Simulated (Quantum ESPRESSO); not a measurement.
# LaN (P4/nmm) in Quantum ESPRESSO: a series of runs

Runs on LaN. Level: LDA. Tasks: dielectric tensor.

Program: Quantum ESPRESSO 7.5. These are calculated values, not measurements. Logs are shortened: lines on timing, memory, paths and dates and some standing lists are left out, and cuts for length are marked.

### Step 1. The crystal as given

Symmetry: P4/nmm, No. 129, tetragonal system. The conventional cell has a = 4.458 Å, b = 4.458 Å, c = 3.756 Å, α = 90.00°, β = 90.00°, γ = 90.00°. La (site symmetry 4mm) has 4 N at 2.44 Å as nearest neighbours. Around N (site symmetry -4m2) lie 4 La at 2.44 Å.

The cell comes from a database or a generator and needn't be the stable form of this composition.

### Step 2. Dielectric tensor, LDA

File pw.in:

```
&CONTROL
  calculation = 'scf'
  prefix = 'pwscf'
  outdir = './tmp'
  pseudo_dir = './pseudo'
  tprnfor = .true.
  tstress = .true.
  disk_io = 'low'
/
&SYSTEM
  ibrav = 0
  celldm(1) = 8
  nat = 4
  ntyp = 2
  ecutwfc = 45
  ecutrho = 360
  nbnd = 24
  occupations = 'smearing'
  smearing = 'fd'
  degauss = 0.00367493
/
&ELECTRONS
  conv_thr = 8d-10
  electron_maxstep = 120
  mixing_beta = 0.5
/
ATOMIC_SPECIES
La   138.9055 la_lda_v1.uspp.F.UPF
N     14.0070 n_lda_v1.2.uspp.F.UPF
CELL_PARAMETERS alat
  1.0531644475940   0.0000000000000   0.0000000000000
  0.0000000000000   1.0531644475940   0.0000000000000
  0.0000000000000   0.0000000000000   0.8872521630302
ATOMIC_POSITIONS crystal
La     0.0000000000    0.5000000000    0.7385100000
La     0.5000000000    0.0000000000    0.2614900000
N      0.0000000000    0.0000000000    0.0000000000
N      0.5000000000    0.5000000000    0.0000000000
K_POINTS automatic
6 6 8 1 1 1
```

File gamma.in:

```
&CONTROL
  calculation = 'bands'
  prefix = 'pwscf'
  outdir = './tmp'
  pseudo_dir = './pseudo'
  disk_io = 'low'
  verbosity = 'high'
/
&SYSTEM
  ibrav = 0
  celldm(1) = 8
  nat = 4
  ntyp = 2
  ecutwfc = 45
  ecutrho = 360
  nbnd = 24
  occupations = 'smearing'
  smearing = 'fd'
  degauss = 0.00367493
/
&ELECTRONS
  conv_thr = 1d-08
  electron_maxstep = 120
  mixing_beta = 0.5
  diago_full_acc = .true.
  startingwfc = 'random'
/
ATOMIC_SPECIES
La   138.9055 la_lda_v1.uspp.F.UPF
N     14.0070 n_lda_v1.2.uspp.F.UPF
CELL_PARAMETERS alat
  1.0531644475940   0.0000000000000   0.0000000000000
  0.0000000000000   1.0531644475940   0.0000000000000
  0.0000000000000   0.0000000000000   0.8872521630302
ATOMIC_POSITIONS crystal
La     0.0000000000    0.5000000000    0.7385100000
La     0.5000000000    0.0000000000    0.2614900000
N      0.0000000000    0.0000000000    0.0000000000
N      0.5000000000    0.5000000000    0.0000000000
K_POINTS crystal
1
0.0 0.0 0.0 1
```

File scf2.in:

```
&CONTROL
  calculation = 'scf'
  prefix = 'pwscf'
  outdir = './tmp'
  pseudo_dir = './pseudo'
  tprnfor = .true.
  tstress = .true.
  disk_io = 'low'
/
&SYSTEM
  ibrav = 0
  celldm(1) = 8
  nat = 4
  ntyp = 2
  ecutwfc = 45
  ecutrho = 360
  nbnd = 24
  occupations = 'fixed'
/
&ELECTRONS
  conv_thr = 1d-13
  electron_maxstep = 120
  mixing_beta = 0.5
  startingpot = 'file'
/
ATOMIC_SPECIES
La   138.9055 la_lda_v1.uspp.F.UPF
N     14.0070 n_lda_v1.2.uspp.F.UPF
CELL_PARAMETERS alat
  1.0531644475940   0.0000000000000   0.0000000000000
  0.0000000000000   1.0531644475940   0.0000000000000
  0.0000000000000   0.0000000000000   0.8872521630302
ATOMIC_POSITIONS crystal
La     0.0000000000    0.5000000000    0.7385100000
La     0.5000000000    0.0000000000    0.2614900000
N      0.0000000000    0.0000000000    0.0000000000
N      0.5000000000    0.5000000000    0.0000000000
K_POINTS automatic
6 6 8 1 1 1
```

File ph.in:

```
dielectric of LaN
&INPUTPH
  prefix = 'pwscf'
  outdir = './tmp'
  tr2_ph = 1d-18
  fildyn = 'dyn'
  niter_ph = 90
  alpha_mix(1) = 0.7
  epsil = .true.
  trans = .false.
  zeu = .true.
/
0.0000000000 0.0000000000 0.0000000000
```

Potentials or basis: GBRV 1.5 LDA.

On the command line:

```sh
> OMP_NUM_THREADS=1 pw.x -in pw.in > pw.out
> OMP_NUM_THREADS=1 pw.x -in gamma.in > gamma.out
> OMP_NUM_THREADS=1 pw.x -in scf2.in > scf2.out
> OMP_NUM_THREADS=1 ph.x -in ph.in > ph.out
```

pw.out:

```text
This program is part of the open-source Quantum ESPRESSO suite
     for quantum simulation of materials; please cite
[... 9 lines left out ...]
     --------------------
     sticks:   dense  smooth     PW     G-vecs:    dense   smooth      PW
     Sum        2025    1005    293                58099    20515    3317

     Using Slab Decomposition

     bravais-lattice index     =            0
     lattice parameter (alat)  =       8.0000  a.u.
     unit-cell volume          =     503.8594 (a.u.)^3
     number of atoms/cell      =            4
     number of atomic types    =            2
     number of electrons       =        32.00
     number of Kohn-Sham states=           24
     kinetic-energy cutoff     =      45.0000  Ry
     charge density cutoff     =     360.0000  Ry
     scf convergence threshold =      8.0E-10
     mixing beta               =       0.5000
     number of iterations used =            8  plain     mixing
     Exchange-correlation= SLA  PZ   NOGX NOGC
                           (   1   1   0   0   0   0   0)

     celldm(1)=   8.000000  celldm(2)=   0.000000  celldm(3)=   0.000000
     celldm(4)=   0.000000  celldm(5)=   0.000000  celldm(6)=   0.000000

     crystal axes: (cart. coord. in units of alat)
               a(1) = (   1.053164   0.000000   0.000000 )
               a(2) = (   0.000000   1.053164   0.000000 )
               a(3) = (   0.000000   0.000000   0.887252 )

     reciprocal axes: (cart. coord. in units 2 pi/alat)
               b(1) = (  0.949519  0.000000  0.000000 )
               b(2) = (  0.000000  0.949519  0.000000 )
               b(3) = (  0.000000  0.000000  1.127075 )

     PseudoPot. # 1 for La read from file:
     la_lda_v1.uspp.F.UPF
     Pseudo is Ultrasoft + core correction, Zval = 11.0
     Generated by new atomic code, or converted to UPF format
     Using radial grid of  995 points,  8 beta functions with:
                l(1) =   0
                l(2) =   0
                l(3) =   1
                l(4) =   1
                l(5) =   2
                l(6) =   2
                l(7) =   3
                l(8) =   3
     Q(r) pseudized with  8 coefficients,  rinner =    1.700   1.700   1.700
                                                       1.700   1.700   1.700
                                                       1.700

     PseudoPot. # 2 for N  read from file:
     n_lda_v1.2.uspp.F.UPF
     Pseudo is Ultrasoft + core correction, Zval =  5.0
     Generated by new atomic code, or converted to UPF format
     Using radial grid of  729 points,  4 beta functions with:
                l(1) =   0
                l(2) =   0
                l(3) =   1
                l(4) =   1
     Q(r) pseudized with  8 coefficients,  rinner =    0.900   0.900   0.900

     atomic species   valence    mass     pseudopotential
     La               11.00   138.90550     La( 1.00)
     N                 5.00    14.00700     N ( 1.00)

     16 Sym. Ops., with inversion, found ( 8 have fractional translation)

   Cartesian axes

     site n.     atom                  positions (alat units)
         1        La     tau(   1) = (   0.0000000   0.5265822   0.6552446  )
         2        La     tau(   2) = (   0.5265822   0.0000000   0.2320076  )
         3        N      tau(   3) = (   0.0000000   0.0000000   0.0000000  )
         4        N      tau(   4) = (   0.5265822   0.5265822   0.0000000  )

     number of k points=    24  Fermi-Dirac smearing, width (Ry)=  0.0037
                       cart. coord. in units 2pi/alat
        k(    1) = (   0.0791266   0.0791266   0.0704422), wk =   0.0555556
        k(    2) = (   0.0791266   0.0791266   0.2113266), wk =   0.0555556
        k(    3) = (   0.0791266   0.0791266   0.3522110), wk =   0.0555556
        k(    4) = (   0.0791266   0.0791266   0.4930954), wk =   0.0555556
        k(    5) = (   0.0791266   0.2373798   0.0704422), wk =   0.1111111
        k(    6) = (   0.0791266   0.2373798   0.2113266), wk =   0.1111111
[... 16 lines left out ...]
        k(   23) = (   0.3956331   0.3956331   0.3522110), wk =   0.0555556
        k(   24) = (   0.3956331   0.3956331   0.4930954), wk =   0.0555556

     Dense  grid:    58099 G-vectors     FFT dimensions: (  54,  54,  45)

     Smooth grid:    20515 G-vectors     FFT dimensions: (  36,  36,  32)

     Check: negative core charge=   -0.000001

     Initial potential from superposition of free atoms

     starting charge      31.9427, renormalised to      32.0000

     negative rho (up, down):  1.653E-01 0.000E+00
     Starting wfcs are   48 randomized atomic wfcs

     Self-consistent Calculation

     iteration #  1     ecut=    45.00 Ry     beta= 0.50
     Davidson diagonalization with overlap
     ethr =  1.00E-02,  avg # of iterations =  2.0

     negative rho (up, down):  1.589E-01 0.000E+00

     total energy              =    -244.22205005 Ry
     estimated scf accuracy    <       2.00050712 Ry

     iteration #  2     ecut=    45.00 Ry     beta= 0.50
     Davidson diagonalization with overlap
     ethr =  6.25E-03,  avg # of iterations =  4.3

     negative rho (up, down):  1.149E-01 0.000E+00

     total energy              =    -244.52517422 Ry
     estimated scf accuracy    <       3.46822850 Ry

     iteration #  3     ecut=    45.00 Ry     beta= 0.50
     Davidson diagonalization with overlap
     ethr =  6.25E-03,  avg # of iterations =  3.8

     negative rho (up, down):  1.122E-01 0.000E+00

     total energy              =    -245.07628464 Ry
     estimated scf accuracy    <       0.03081386 Ry

     iteration #  4     ecut=    45.00 Ry     beta= 0.50
     Davidson diagonalization with overlap
     ethr =  9.63E-05,  avg # of iterations =  5.6
[... 15 lines left out ...]
     iteration #  6     ecut=    45.00 Ry     beta= 0.50
     Davidson diagonalization with overlap
     ethr =  7.61E-05,  avg # of iterations =  1.0

     negative rho (up, down):  1.086E-01 0.000E+00

     total energy              =    -245.10494414 Ry
     estimated scf accuracy    <       0.00621491 Ry

     iteration #  7     ecut=    45.00 Ry     beta= 0.50
     Davidson diagonalization with overlap
     ethr =  1.94E-05,  avg # of iterations =  2.3

     negative rho (up, down):  1.082E-01 0.000E+00

     total energy              =    -245.10533373 Ry
     estimated scf accuracy    <       0.00093030 Ry

     iteration #  8     ecut=    45.00 Ry     beta= 0.50
     Davidson diagonalization with overlap
     c_bands:  1 eigenvalues not converged
     c_bands:  1 eigenvalues not converged
     c_bands:  2 eigenvalues not converged
     c_bands:  1 eigenvalues not converged
     ethr =  2.91E-06,  avg # of iterations = 12.9

     negative rho (up, down):  1.085E-01 0.000E+00

     total energy              =    -245.10586727 Ry
     estimated scf accuracy    <       0.00065989 Ry

     iteration #  9     ecut=    45.00 Ry     beta= 0.50
     Davidson diagonalization with overlap
     c_bands:  1 eigenvalues not converged
     ethr =  2.06E-06,  avg # of iterations =  3.3

     negative rho (up, down):  1.088E-01 0.000E+00

     total energy              =    -245.10580768 Ry
     estimated scf accuracy    <       0.00025232 Ry

     iteration # 10     ecut=    45.00 Ry     beta= 0.50
     Davidson diagonalization with overlap
     ethr =  7.88E-07,  avg # of iterations =  3.0

     negative rho (up, down):  1.089E-01 0.000E+00

     total energy              =    -245.10585604 Ry
     estimated scf accuracy    <       0.00000173 Ry

     iteration # 11     ecut=    45.00 Ry     beta= 0.50
     Davidson diagonalization with overlap
     ethr =  5.41E-09,  avg # of iterations =  5.0

     negative rho (up, down):  1.089E-01 0.000E+00

     total energy              =    -245.10585989 Ry
     estimated scf accuracy    <       0.00000069 Ry

     iteration # 12     ecut=    45.00 Ry     beta= 0.50
     Davidson diagonalization with overlap
     ethr =  2.15E-09,  avg # of iterations =  4.0

     negative rho (up, down):  1.089E-01 0.000E+00
[... 26 lines left out ...]
     negative rho (up, down):  1.089E-01 0.000E+00

     total energy              =    -245.10586013 Ry
     estimated scf accuracy    <          3.0E-09 Ry

     iteration # 16     ecut=    45.00 Ry     beta= 0.50
     Davidson diagonalization with overlap
     ethr =  6.88E-12,  avg # of iterations =  3.0

     negative rho (up, down):  1.089E-01 0.000E+00

     total energy              =    -245.10586013 Ry
     estimated scf accuracy    <          8.1E-10 Ry

     iteration # 17     ecut=    45.00 Ry     beta= 0.50
     Davidson diagonalization with overlap
     ethr =  2.53E-12,  avg # of iterations =  4.0

     negative rho (up, down):  1.089E-01 0.000E+00

     End of self-consistent calculation

          k = 0.0791 0.0791 0.0704 (  2572 PWs)   bands (ev):

   -19.6884 -19.3238  -4.0332  -3.8699  -3.7485  -2.9321  -2.7171  -2.6618
    -0.1283   0.6361   8.9084  10.2577  10.4314  10.5310  11.0244  11.5019
    13.4935  13.6488  14.4617  14.6563  14.9910  15.2082  15.3274  15.3409

          k = 0.0791 0.0791 0.2113 (  2561 PWs)   bands (ev):

   -19.6435 -19.3326  -4.0614  -3.9202  -3.6692  -3.1508  -2.7947  -2.7731
    -0.0777   0.8054   8.9904   9.6894  10.1418  10.3501  10.9109  11.2233
    13.7135  13.9410  14.8844  14.8911  15.2754  15.3385  15.3436  15.4553

          k = 0.0791 0.0791 0.3522 (  2553 PWs)   bands (ev):

   -19.5670 -19.3575  -4.3204  -3.7152  -3.6104  -3.3942  -2.9505  -2.8936
    -0.0037   1.0101   8.8615   9.1440   9.9259  10.0102  10.6577  10.8425
    14.0508  14.5332  15.0927  15.2788  15.3540  15.5152  15.5543  15.6398

          k = 0.0791 0.0791 0.4931 (  2549 PWs)   bands (ev):

   -19.4811 -19.4066  -4.4902  -3.7923  -3.4613  -3.2488  -3.1701  -3.0527
     0.0504   1.1383   8.6621   8.8246   9.8028   9.9021  10.3770  10.5627
    14.4233  14.8747  15.1157  15.4146  15.4590  15.6209  15.6387  15.8146

          k = 0.0791 0.2374 0.0704 (  2565 PWs)   bands (ev):

   -19.6348 -19.3672  -4.2933  -3.9259  -3.6464  -3.2039  -2.8372  -2.7414
     0.4812   1.1498   9.2765   9.9428  10.1983  10.3993  10.6805  11.4463
    13.8964  13.9634  14.0295  14.6427  14.7182  15.1944  15.2973  15.4680
[... 93 lines left out ...]
   -19.4939 -19.4674  -5.0917  -5.0465  -3.0807  -3.0064  -2.7133  -2.6369
     1.9334   2.0191   8.8146   8.8998  10.1732  10.2887  10.8226  11.2512
    13.4789  13.6462  14.2653  14.2688  15.2618  15.3268  15.5162  15.5176

          k = 0.3956 0.3956 0.2113 (  2585 PWs)   bands (ev):

   -19.4732 -19.4506  -4.9439  -4.9213  -3.3581  -3.2285  -2.8040  -2.8010
     1.9253   1.9923   9.1270   9.2423  10.0421  10.3631  10.7103  11.1581
    13.8795  13.9806  14.4989  14.5499  15.2122  15.2702  15.4607  15.4966

          k = 0.3956 0.3956 0.3522 (  2571 PWs)   bands (ev):

   -19.4428 -19.4276  -4.7165  -4.6800  -3.6909  -3.5019  -3.0983  -3.0166
     1.9177   1.9590   9.4030   9.6984   9.9416  10.4065  10.6872  11.0677
    14.2683  14.4199  14.5734  14.8231  15.2258  15.2740  15.4545  15.4856

          k = 0.3956 0.3956 0.4931 (  2579 PWs)   bands (ev):

   -19.4188 -19.4134  -4.5483  -4.4042  -3.9034  -3.6268  -3.3978  -3.2618
     1.9151   1.9391   9.4922   9.9043  10.0023  10.4164  10.7422  11.0196
    14.4222  14.5026  14.5094  14.8461  15.3689  15.3698  15.4054  15.4380

     the Fermi energy is    12.5671 ev

!    total energy              =    -245.10586013 Ry
     estimated scf accuracy    <          1.7E-10 Ry
     smearing contrib. (-TS)   =      -0.00000000 Ry
     internal energy E=F+TS    =    -245.10586013 Ry

     The total energy is F=E-TS. E is the sum of the following terms:
     one-electron contribution =      -2.42331731 Ry
     hartree contribution      =      20.88641920 Ry
     xc contribution           =    -108.64757766 Ry
     ewald contribution        =    -154.92138435 Ry

     convergence has been achieved in  17 iterations

     negative rho (up, down):  1.089E-01 0.000E+00

     Forces acting on atoms (cartesian axes, Ry/au):

     atom    1 type  1   force =     0.00000000    0.00000000    0.00865849
     atom    2 type  1   force =     0.00000000    0.00000000   -0.00865849
     atom    3 type  2   force =     0.00000000    0.00000000    0.00000000
     atom    4 type  2   force =     0.00000000    0.00000000    0.00000000

     Total force =     0.012245     Total SCF correction =     0.000008

     Computing stress (Cartesian axis) and pressure

     negative rho (up, down):  1.089E-01 0.000E+00
          total   stress  (Ry/bohr**3)                   (kbar)     P=      -62.72
  -0.00046537   0.00000000   0.00000000          -68.46        0.00        0.00
   0.00000000  -0.00046537   0.00000000            0.00      -68.46        0.00
   0.00000000   0.00000000  -0.00034836            0.00        0.00      -51.25

=------------------------------------------------------------------------------=
   JOB DONE.
=------------------------------------------------------------------------------=
```

It took 17 min on 1 thread of Intel Xeon at 2.50GHz (Skylake/Cascade Lake), shared host; peak memory 0.61 GiB.

What came out:

```yaml
Free_energy: -3334.8351 eV
Pressure: -6.3 GPa
Largest_force: 0.223 eV/Å
Electronic_dielectric_tensor_diagonal: 10.69, 10.69, 7.54
Born_charges_mean_of_the_diagonal: La +4.01; N -4.00 e
```

Forces on the atoms (eV/Å):
```
La   0.000  0.000  0.223
La   0.000  0.000 -0.223
N    0.000  0.000  0.000
N    0.000  0.000  0.000
```

Levels at points of the mesh, in eV from the valence-band top:
```
           k point  band 14  band 15  band 16  band 17  band 18  band 19
(0.08, 0.08, 0.06)    -1.16    -0.66    -0.19     1.81     1.96     2.77
```

Electronic dielectric tensor:
```
10.69  0.00  0.00
 0.00 10.69  0.00
 0.00  0.00  7.54
```

Born effective charge tensors (e):
atom 1, La
```
4.73 0.00 0.00
0.00 4.73 0.00
0.00 0.00 2.56
```
atom 2, La
```
4.73 0.00 0.00
0.00 4.73 0.00
0.00 0.00 2.56
```
atom 3, N
```
-4.72  0.00  0.00
 0.00 -4.72  0.00
 0.00  0.00 -2.56
```
atom 4, N
```
-4.72  0.00  0.00
 0.00 -4.72  0.00
 0.00  0.00 -2.56
```

Caveat: the cell is more than 3 GPa from zero pressure, which shifts response properties.

[end of part 1 of 2]
